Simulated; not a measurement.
## SrC₂: frozen-core PAW against all-electron methods

```xyz
3
Lattice="-2.0572 2.0572 3.3830 2.0572 -2.0572 3.3830 2.0572 2.0572 -3.3830" Properties=species:S:1:pos:R:3 pbc="T T T"
Sr    0.0000    0.0000    0.0000
C     0.0000    0.0000    2.7876
C     0.0000    0.0000    3.9784
```

Atom numbers follow the list: Sr1, C2, C3.

Conventional cell: a = 4.114 Å, b = 4.114 Å, c = 6.766 Å, α = 90.00°, β = 90.00°, γ = 90.00°. Around Sr (atom 1) lie 10 C at 2.79 to 2.97 Å. Around C (atom 2) lie 1 C at 1.19 Å.

The geometry is COD entry 1522125, unchecked; take it as a test cell.

Methods: DFT, PBEsol, PAW with the program's default frozen-core files, scalar-relativistic; DFT, PBEsol, all-electron LAPW, scalar-relativistic.

For PAW: a Γ-centred 14×14×14 k mesh, Fermi–Dirac smearing of 0.03 eV, cutoff 420 eV, no spin polarisation; the PAW files were made with PBE, and the program remakes their frozen cores for this functional. LAPW targets a basis error of 0.5 meV/atom. The runs share mesh, smearing and spin set-up. Plane-wave (PAW) pressures include the program's estimate of the Pulay term.

Stress and pressure are positive in compression.

Levels count from the top of the valence band.

PAW results:

| quantity | PAW |
| --- | --- |
| pressure (GPa) | 5.01 |
| stress xx (GPa) | -2.19 |
| stress zz (GPa) | 19.42 |
| force on C2, z (eV/Å) | -6.619 |
| band gap (eV) | 1.802 |
| highest filled level at Γ (eV) | -1.094 |
| lowest empty level at Γ (eV) | 3.759 |
| highest filled level at P (eV) | -0.103 |
| lowest empty level at P (eV) | 3.571 |
| highest filled level at S (eV) | -0.292 |
| lowest empty level at S (eV) | 5.010 |

What does LAPW (all electrons) give for the same quantities?


| quantity | LAPW |
| --- | --- |
| pressure (GPa) | 4.99 |
| stress xx (GPa) | -2.18 |
| stress zz (GPa) | 19.33 |
| force on C2, z (eV/Å) | -6.593 |
| band gap (eV) | 1.805 |
| highest filled level at Γ (eV) | -1.090 |
| lowest empty level at Γ (eV) | 3.762 |
| highest filled level at P (eV) | -0.102 |
| lowest empty level at P (eV) | 3.574 |
| highest filled level at S (eV) | -0.291 |
| lowest empty level at S (eV) | 5.013 |

Run times: of two timed runs behind this (inputs of 3 atoms), the shorter took 40 s of wall time and the longer 7.6 min, on one thread of Arm Neoverse V2. Launch command: `dft run input.yaml --threads 1 --pin off --max-ram 4096MiB --backend cpu --events-out ev --progress --plain --runs-dir out`. The hosts were shared, and the program was a development build.
